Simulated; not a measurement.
# Li2O: a single-point run

Aim: the field gradients at the nuclei of Li2O, from a sound single-point run.

Computed with an electronic-structure code (Kohn-Sham DFT, with the functional, basis and potentials that each input names (as first typed), unless a step's input says otherwise).

### 1 Starting point

Symmetry: Pnma, No. 62, orthorhombic system. The conventional cell has a = 5.045 Å, b = 3.081 Å, c = 5.817 Å, α = 90.00°, β = 90.00°, γ = 90.00°. Li (site symmetry m) has 3 O at 1.94 to 2.07 Å as nearest neighbours. Li (site symmetry m) has 4 O at 1.94 to 1.96 Å as nearest neighbours. O (site symmetry m) has 7 Li at 1.94 to 2.07 Å as nearest neighbours.

Coordinates:

```cif
data_structure
_symmetry_space_group_name_H-M 'P 1'
_symmetry_Int_Tables_number 1
_cell_length_a 5.0446
_cell_length_b 3.0809
_cell_length_c 5.8165
_cell_angle_alpha 90.000
_cell_angle_beta 90.000
_cell_angle_gamma 90.000
_cell_volume 90.40
loop_
_atom_site_label
_atom_site_type_symbol
_atom_site_fract_x
_atom_site_fract_y
_atom_site_fract_z
_atom_site_occupancy
Li1 Li 0.01155 0.25000 0.15932 1
Li2 Li 0.14114 0.25000 0.57979 1
Li3 Li 0.35886 0.75000 0.07979 1
Li4 Li 0.48845 0.75000 0.65932 1
Li5 Li 0.51155 0.25000 0.34068 1
Li6 Li 0.64114 0.25000 0.92021 1
Li7 Li 0.85886 0.75000 0.42021 1
Li8 Li 0.98845 0.75000 0.84068 1
O1 O 0.24646 0.75000 0.39963 1
O2 O 0.25354 0.25000 0.89963 1
O3 O 0.74646 0.75000 0.10037 1
O4 O 0.75354 0.25000 0.60037 1
```

### 2 The run

Contents of input.yaml:

```yaml
crystal:
  lattice:
    - [5.0445717, 0.0, 0.0]
    - [0.0, 3.08088234, 0.0]
    - [0.0, 0.0, 5.81651896]
  atoms:
    - { symbol: Li, position: [0.01154527, 0.25, 0.15931657] }
    - { symbol: Li, position: [0.14113996, 0.25, 0.57979029] }
    - { symbol: Li, position: [0.35886004, 0.75, 0.07979029] }
    - { symbol: Li, position: [0.48845473, 0.75, 0.65931657] }
    - { symbol: Li, position: [0.51154527, 0.25, 0.34068343] }
    - { symbol: Li, position: [0.64113996, 0.25, 0.92020971] }
    - { symbol: Li, position: [0.85886004, 0.75, 0.42020971] }
    - { symbol: Li, position: [0.98845473, 0.75, 0.84068343] }
    - { symbol: O, position: [0.24646164, 0.75, 0.3996299] }
    - { symbol: O, position: [0.25353836, 0.25, 0.8996299] }
    - { symbol: O, position: [0.74646164, 0.75, 0.1003701] }
    - { symbol: O, position: [0.75353836, 0.25, 0.6003701] }
kpoints:
  mp_grid: { grid: [4, 7, 4] }
scf:
  occupations: { method: fermi_dirac, width: 0.02 }
  max_iter: 80
hamiltonian:
  xc: pbe
  pseudopotentials: { kind: paw }
  hubbard: { sites: [{ species: O, l: p, u_eff: 20.0 }] }
output:
  forces: true
  stress: true
  populations: true
  efg:
    quadrupole_moments_barn: { Li: -0.0401, O: -0.02558 }
    contact_densities: true
```

Command:

```
> dft run input.yaml --threads 1 --pin off --max-ram 2560MiB --backend cpu --events-out ev --progress --plain --runs-dir out
```

What happens when this is run?

The run converged and reported no error. Convergence says nothing about whether the input makes sense.

The suspect setting: hamiltonian.hubbard.sites is [{species: O, l: p, u_eff: 20.0}]. A U of this value distorts the shell's occupations and the levels near the Fermi energy.

To check: delete hamiltonian.hubbard.sites.

Cost: of two timed runs behind this (inputs of 12 atoms), the shorter took 7.3 s of wall time and the longer 9.8 s, on one thread of Arm Neoverse V2. The hosts were shared with other jobs. The program was a development build.
